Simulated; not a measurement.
A relaxation computed with an electronic-structure code, from input to last step.

```yaml
crystal:
  lattice:
    - [5.1035750379, 0.0, 0.0157948029]
    - [0.0, 3.6083497674, 0.0]
    - [-1.1715079652, 0.0, 9.3205586052]
  atoms:
    - { symbol: Hf, position: [0.2832321452, 0.75, 0.6488122799] }
    - { symbol: Hf, position: [0.7167678548, 0.25, 0.3511877201] }
    - { symbol: S, position: [0.8866868273, 0.75, 0.1846252327] }
    - { symbol: S, position: [0.1133131727, 0.25, 0.8153747673] }
    - { symbol: S, position: [0.2384127579, 0.25, 0.4479938572] }
    - { symbol: S, position: [0.7615872421, 0.75, 0.5520061428] }
    - { symbol: S, position: [0.527307578, 0.25, 0.8159854039] }
    - { symbol: S, position: [0.472692422, 0.75, 0.1840145961] }
basis:
  ecutwfc: 420
kpoints:
  mp_grid: { grid: [6, 8, 4] }
hamiltonian:
  xc: pbesol
scf:
  occupations: { method: gaussian, width: 0.02 }
output:
  forces: true
  stress: true
  eigenvalues: true
relax:
  adjacent_minimum: "off"
  f_tol: 0.01
  max_steps: 30
  cell: { stress_tol: 0.1, fix: [volume] }
```

```bash
dft run input.yaml --threads 2 --pin off --max-ram 5120MiB --backend cpu --events-out ev --progress --plain --runs-dir out
```

The calculation used DFT PBEsol, scalar-relativistic, plane waves, PAW.

The volume is held at 1.06 times that of the relaxed cell.

Of 5 frames 4 are shown, positions in Å and forces in eV/Å; the SCF threshold varies from step to step. Steps run on the plane waves of an earlier cell, with a Pulay correction in the pressure. The basis is chosen afresh for the last frame, the zero of the energies, and at times for earlier ones too; energy and pressure step there, also at an unchanged geometry. The mark taken_back stands on steps that the optimiser undid.

```xyz
8
Lattice="5.1036 0.0000 0.0158 0.0000 3.6084 0.0000 -1.1715 0.0000 9.3206" Properties=species:S:1:pos:R:3:forces:R:3 pbc="T T T" step=1 free_energy_over_end_meV_per_atom=5.03 pressure_GPa=-3.10
Hf    0.6854    2.7063    6.0518    0.0002    0.0000    0.0238
Hf    3.2467    0.9021    3.2846   -0.0002    0.0000   -0.0238
S     4.3090    2.7063    1.7348   -0.3517    0.0000    0.2077
S    -0.3769    0.9021    7.6015    0.3517    0.0000   -0.2077
S     0.6919    0.9021    4.1793   -0.0007    0.0000    0.1707
S     3.2401    2.7063    5.1570    0.0007    0.0000   -0.1707
S     1.7352    0.9021    7.6138   -0.3496    0.0000   -0.2005
S     2.1968    2.7063    1.7226    0.3496    0.0000    0.2005
8
Lattice="5.0679 0.0000 0.0151 0.0000 3.5885 0.0000 -1.1649 0.0000 9.4383" Properties=species:S:1:pos:R:3:forces:R:3 pbc="T T T" step=2 free_energy_over_end_meV_per_atom=7.04 pressure_GPa=1.21 taken_back
Hf    0.6805    2.6914    6.0442    0.0021    0.0000    0.1868
Hf    3.2225    0.8971    3.4092   -0.0021    0.0000   -0.1868
S     4.2793    2.6914    1.9121   -0.0672    0.0000   -0.2728
S    -0.3763    0.8971    7.5413    0.0672    0.0000    0.2728
S     0.6861    0.8971    4.2272    0.0036    0.0000   -0.0343
S     3.2168    2.6914    5.2263   -0.0036    0.0000    0.0343
S     1.7230    0.8971    7.5556   -0.0709    0.0000    0.2771
S     2.1799    2.6914    1.8978    0.0709    0.0000   -0.2771
8
Lattice="5.0642 0.0000 0.0153 0.0000 3.5797 0.0000 -1.1639 0.0000 9.4684" Properties=species:S:1:pos:R:3:forces:R:3 pbc="T T T" step=3 free_energy_over_end_meV_per_atom=0.08 pressure_GPa=-0.63
Hf    0.6797    2.6848    6.1147    0.0010    0.0000   -0.0213
Hf    3.2206    0.8949    3.3690   -0.0010    0.0000    0.0213
S     4.2741    2.6848    1.8368   -0.0048    0.0000    0.0056
S    -0.3738    0.8949    7.6468    0.0048    0.0000   -0.0056
S     0.6858    0.8949    4.2639    0.0004    0.0000   -0.0488
S     3.2144    2.6848    5.2198   -0.0004    0.0000    0.0488
S     1.7188    0.8949    7.6609   -0.0060    0.0000    0.0045
S     2.1814    2.6848    1.8227    0.0060    0.0000   -0.0045
8
Lattice="5.0604 0.0000 0.0153 0.0000 3.5751 0.0000 -1.1631 0.0000 9.4876" Properties=species:S:1:pos:R:3:forces:R:3 pbc="T T T" step=5 free_energy_over_end_meV_per_atom=0.00 pressure_GPa=-0.47
Hf    0.6791    2.6813    6.1207    0.0015    0.0000    0.0049
Hf    3.2182    0.8938    3.3822   -0.0015    0.0000   -0.0049
S     4.2720    2.6813    1.8491   -0.0006    0.0000    0.0010
S    -0.3746    0.8938    7.6538    0.0006    0.0000   -0.0010
S     0.6854    0.8938    4.2670    0.0005    0.0000    0.0025
S     3.2120    2.6813    5.2359   -0.0005    0.0000   -0.0025
S     1.7175    0.8938    7.6693   -0.0020    0.0000    0.0074
S     2.1799    2.6813    1.8336    0.0020    0.0000   -0.0074
```

It took 110 s on 2 threads of Intel(R) Xeon(R) Platinum 8488C (Sapphire Rapids), with other jobs on the host, peak memory 0.8 GiB.

Spin–orbit coupling is left out, which can shift energies with elements as heavy as these. The cell holds layers, and where no dispersion correction was added their binding is poorly described.